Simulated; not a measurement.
**SiOs: how the settings move a single-point run**

How sensitive is a single-point run of SiOs to its settings? A reference run comes first, then two runs with altered input.

Method: reference: DFT, PBEsol, all-electron LAPW, scalar-relativistic.

**1. The starting structure**

It takes space group Pm-3m (No. 221, cubic). Conventional cell: a = 2.962 Å, b = 2.962 Å, c = 2.962 Å, α = 90.00°, β = 90.00°, γ = 90.00°. Si (site symmetry m-3m) has 8 Os at 2.57 Å as nearest neighbours. Os (site symmetry m-3m) has 8 Si at 2.57 Å as nearest neighbours.

Structure file:

```xyz
2
Lattice="2.9621 0.0000 0.0000 0.0000 2.9621 0.0000 0.0000 0.0000 2.9621" Properties=species:S:1:pos:R:3 pbc="T T T"
Si    1.4810    1.4810    1.4810
Os    0.0000    0.0000    0.0000
```

**2. Baseline**

File input.yaml:

```yaml
crystal:
  lattice:
    - [2.962069349, 0.0, 0.0]
    - [0.0, 2.962069349, 0.0]
    - [0.0, 0.0, 2.962069349]
  atoms:
    - { symbol: Si, position: [0.5, 0.5, 0.5] }
    - { symbol: Os, position: [0.0, 0.0, 0.0] }
kpoints:
  mp_grid: { grid: [11, 11, 11] }
scf:
  occupations: { method: fermi_dirac, width: 0.03 }
hamiltonian:
  xc: pbesol
  pseudopotentials: { kind: all_electron, lapw: { basis_error: 0.0005 } }
output:
  forces: true
  stress: true
  eigenvalues: true
```

Run with:

```sh
$ dft run input.yaml --threads 1 --pin off --max-ram 2048MiB --backend cpu --events-out ev --progress --plain --runs-dir out
```

The main lines of its log:

```text
[...]
Basis set: ecut = 269.2724621089992 eV, 251 PW (Γ), exchange–correlation at level 2
[...]
k-points: 56 of 1331
[...]
SCF iter   1: F=—  HF=-477171.341522 eV  |F-HF|=—  |Δ(HF+E_count)|=         —  Δρ=2.27e-2  dr2=9.03e-2  ethr=1.74e-4  ⟨swp⟩=3.0  Hψ=11712  notcnv=0
preconditioner: auto → Resta (q_TF=auto, 3.063 Å⁻¹)  ε∞=6.0  [insulator: Δε(μ)=0.226 eV  Ē_g=11.323 eV  σ=0.030 eV  W_gap=0.83  n_scr=18 (ndim 8)  ℏωp=25.2 eV  f_vac=0.000  D(μ)=0.34/eV (n_scr^D=0)  ε∞_Penn≈6.0]
SCF iter   2: F=—  HF=-477171.249681 eV  |F-HF|=—  |Δ(HF+E_count)|=   9.18e-2  Δρ=1.68e-2  dr2=9.46e-2  ethr=1.74e-4  ⟨swp⟩=2.0  Hψ=5459  notcnv=0
[...]
SCF iter   7: F=—  HF=-477171.208937 eV  |F-HF|=—  |Δ(HF+E_count)|=   3.57e-6  Δρ=4.11e-5  dr2=5.32e-7  ethr=1.92e-8  ⟨swp⟩=2.0  Hψ=5120  notcnv=0
SCF iter   8: F=-477171.208936 eV  HF=-477171.208937 eV  |F-HF|=8.57e-8  |Δ(HF+E_count)|=   4.75e-8  Δρ=5.93e-6  dr2=6.96e-9  ethr=1.02e-9  ⟨swp⟩=2.0  Hψ=5120  notcnv=0
[...]
SCF converged after 8 iterations
Free energy (F): -477171.208936 eV
[...]
E sigma→0 (E₀):  -477171.207852 eV
[...]
Fermi energy:    24.654897 eV
[...]
  P = ⅓ Tr σ = -8.2502 GPa (-82.502 kbar)
[...]
```

It took 15 s on 1 thread of Arm Neoverse V1, shared host; peak memory 0.37 GiB.

**3. Changing settings: occupations.method tetrahedron_uncorrected, xc revpbe, hubbard.sites [{species: Os, l: d, u_eff: 2.0}], hubbard.double_counting fll, width left out**

Edit input.yaml of step 2 so:

```diff
@@ -11,6 +11,7 @@
 scf:
-  occupations: { method: fermi_dirac, width: 0.03 }
+  occupations: { method: tetrahedron_uncorrected }
 hamiltonian:
-  xc: pbesol
+  xc: revpbe
   pseudopotentials: { kind: all_electron, lapw: { basis_error: 0.0005 } }
+  hubbard: { sites: [{ species: Os, l: d, u_eff: 2.0 }], double_counting: fll }
 output:
```

Run with:

```sh
$ dft run input.yaml --threads 1 --pin off --max-ram 2048MiB --backend cpu --events-out ev --progress --plain --runs-dir out
```

The program printed, cut to the lines that bear on the results:

```text
Si: projections on atomic orbitals take those of the free atom 1s2 2s2 2p6 3s2 3p2, of charge +0.00 (hamiltonian.pseudopotentials.projection_atoms)
Os: projections on atomic orbitals take those of the free atom 1s2 2s2 2p6 3s2 3p6 3d10 4s2 4p6 4d10 4f14 5s2 5p6 5d6 6s2, of charge +0.00 (hamiltonian.pseudopotentials.projection_atoms)
LAPW: plane waves up to 8.404 Å⁻¹, error target 5.0e-4 eV per atom; small_component_spin mean_spin; Si in spheres of 1.136 Å, 12 of its electrons in bands, Dirac shells []; Os in spheres of 1.430 Å, 40 of its electrons in bands, Dirac shells []
[...]
Pseudopotentials: kind: all_electron
Pseudopotential: Si, LAPW, valence charge 12, Koelling and Harmon's equation, gaussian nucleus
Pseudopotential: Os, LAPW, valence charge 40, Koelling and Harmon's equation, gaussian nucleus
Functional definition: revPBE
[...]
davidson cushion auto → on  (no smearing: the cushion is to keep the highest requested band from converging to the state above it; the Hubbard manifold alone would not arm it, block headroom 6 ≥ Hubbard manifold empty extent 2; pin scf.eigensolver.cushion to override)
Crystal: 2 atoms, lattice volume = 25.989 Å³
Basis set: ecut = 269.10150303815936 eV, 251 PW (Γ), exchange–correlation at level 2
Bands: 32, of which v1, the nominal top of the filled ones, is band 26 counted from 1 (25 counted from 0)
Symmetry: 48 space group operations
Space group: Pm-3m (ITA 221), of the structure as read, at distance tolerance 3.0e-5 Å
k-points: 56 of 1331
[...]
SCF iter   1: F=—  HF=-477328.337081 eV  |F-HF|=—  |Δ(HF+E_count)|=         —  Δρ=2.41e-2  dr2=1.34e-1  ethr=2.58e-4  ⟨swp⟩=2.8  Hψ=11597  notcnv=0
[...]
the basis was enlarged: its passes take 1.8 MiB over the memory plan, 1 of 1 planned eigensolver slots
[...]
SCF iter   9: F=-477328.454592 eV  HF=-477328.454592 eV  |F-HF|=3.32e-9  |Δ(HF+E_count)|=   1.04e-7  Δρ=1.80e-5  dr2=6.94e-8  ethr=2.60e-9  ⟨swp⟩=2.0  Hψ=5451  notcnv=0
[...]
SCF converged after 9 iterations
Free energy (F): -477328.454592 eV
[...]
E sigma→0 (E₀):  -477328.454592 eV
Entropy (-TS):   -0.000436 eV (-0.218 meV/atom)
Fermi energy:    24.835585 eV
[...]
--- Forces (eV/Å), atoms counted from 1 ---
  atom   1  Si     0.00000000     0.00000000     0.00000000
  atom   2  Os    -0.00000000    -0.00000000     0.00000000
[...]
--- Stress (GPa, compression-positive) ---
       -0.497535      -0.000000       0.000000
       -0.000000      -0.497535       0.000000
        0.000000       0.000000      -0.497535
  P = ⅓ Tr σ = -0.4975 GPa (-4.975 kbar)
--- Band table (eV; the first three rows and the last of 56) ---
[...]
Occupation matrices written to <dir>
```

It took 18 s on 1 thread of Arm Neoverse V1, shared host; peak memory 0.41 GiB.

After a change of functional the difference of the totals has no physical meaning; the pressure goes from -8.3 to -0.5 GPa. The smearing and Hubbard U changed too.

**4. Variant: mp_grid.shift [0.5, 0.5, 0.5]**

Edit input.yaml of step 2 so:

```diff
@@ -9,3 +9,3 @@
 kpoints:
-  mp_grid: { grid: [11, 11, 11] }
+  mp_grid: { grid: [11, 11, 11], shift: [0.5, 0.5, 0.5] }
 scf:
```

Run with:

```sh
$ dft run input.yaml --threads 1 --pin off --max-ram 2048MiB --backend cpu --events-out ev --progress --plain --runs-dir out
```

The program printed, cut to the lines that bear on the results:

```text
LAPW: plane waves up to 8.407 Å⁻¹, error target 5.0e-4 eV per atom; small_component_spin mean_spin; Si in spheres of 1.136 Å, 12 of its electrons in bands, Dirac shells []; Os in spheres of 1.429 Å, 40 of its electrons in bands, Dirac shells []
[...]
[... 3 set-up lines as earlier in the session ...]
Functional definition: PBEsol
[...]
Crystal: 2 atoms, lattice volume = 25.989 Å³
Basis set: ecut = 269.2724621089992 eV, 251 PW (Γ), exchange–correlation at level 2
Bands: 32, of which v1, the nominal top of the filled ones, is band 26 counted from 1 (25 counted from 0)
[... 2 set-up lines as earlier in the session ...]
k-points: 56 of 1331
[...]
SCF iter   1: F=—  HF=-477171.341035 eV  |F-HF|=—  |Δ(HF+E_count)|=         —  Δρ=2.31e-2  dr2=9.89e-2  ethr=1.90e-4  ⟨swp⟩=3.0  Hψ=11769  notcnv=0
[...]
the basis was enlarged: its passes take 1.6 MiB over the memory plan, 1 of 1 planned eigensolver slots
[...]
SCF iter   9: F=-477171.206341 eV  HF=-477171.206341 eV  |F-HF|=1.80e-9  |Δ(HF+E_count)|=   4.53e-8  Δρ=1.81e-5  dr2=7.01e-8  ethr=1.85e-9  ⟨swp⟩=2.0  Hψ=5115  notcnv=0
[...]
SCF converged after 9 iterations
Free energy (F): -477171.206341 eV
[...]
E sigma→0 (E₀):  -477171.205755 eV
Entropy (-TS):   -0.001172 eV (-0.586 meV/atom)
Fermi energy:    24.504798 eV
[...]
--- Forces (eV/Å), atoms counted from 1 ---
  atom   1  Si     0.00000000     0.00000000     0.00000000
  atom   2  Os    -0.00000000     0.00000000     0.00000000
[...]
--- Stress (GPa, compression-positive) ---
       -8.636455      -0.000000       0.000000
       -0.000000      -8.636455       0.000000
        0.000000       0.000000      -8.636455
  P = ⅓ Tr σ = -8.6365 GPa (-86.365 kbar)
--- Band table (eV; the first three rows and the last of 56) ---
[...]
```

Run time: 16 s. Hardware: 1 thread of Arm Neoverse V1, shared host; peak memory 0.38 GiB.

Changing the k-point mesh moves the energy by +1.3 meV/atom, and the pressure goes from -8.3 to -8.6 GPa. The energy is not variational in the mesh, so the sign tells nothing.

**5. All runs together**

| run | ending | energy change | pressure (GPa) | gap (eV) | force (eV/Å) | cycles | time |
| --- | --- | --- | --- | --- | --- | --- | --- |
| reference | converged | 0 | -8.3 | 0.00 | 0.00 | 8 | 15 s |
| 1: occupations.method tetrahedron_uncorrected, xc revpbe, hubbard.sites [{species: Os, l: d, u_eff: 2.0}], hubbard.double_counting fll, width left out | converged | not comparable | -0.5 | 0.00 | 0.00 | 9 | 18 s |
| 2: mp_grid.shift [0.5, 0.5, 0.5] | converged | +1.3 meV/atom | -8.6 | 0.00 | 0.00 | 9 | 16 s |

Residual by cycle in the longest SCF loop of each run; runs are numbered as in the table. The quantity is the density residual dr2, in eV.

| cycle | reference | run 1 | run 2 |
| --- | --- | --- | --- |
| 1 | 0.0903 | 0.134 | 0.0989 |
| 2 | 0.0946 | 0.146 | 0.124 |
| 3 | 0.00697 | 0.00696 | 0.0149 |
| 4 | 0.00222 | 0.011 | 0.00723 |
| 5 | 2.7e-5 | 6.1e-4 | 3.6e-4 |
| 6 | 1.0e-5 | 8.4e-5 | 7.2e-5 |
| 7 | 5.3e-7 | 2.6e-5 | 1.8e-5 |
| 8 | 7.0e-9 | 1.3e-6 | 9.6e-7 |
| 9 | - | 6.9e-8 | 7.0e-8 |

«mp_grid.shift [0.5, 0.5, 0.5]» moves the energy by +1.3 meV/atom. A changed U is a change of model: its shifts are not errors of convergence. The reference has no spin polarisation; with Os present, a magnetic state may lie lower.
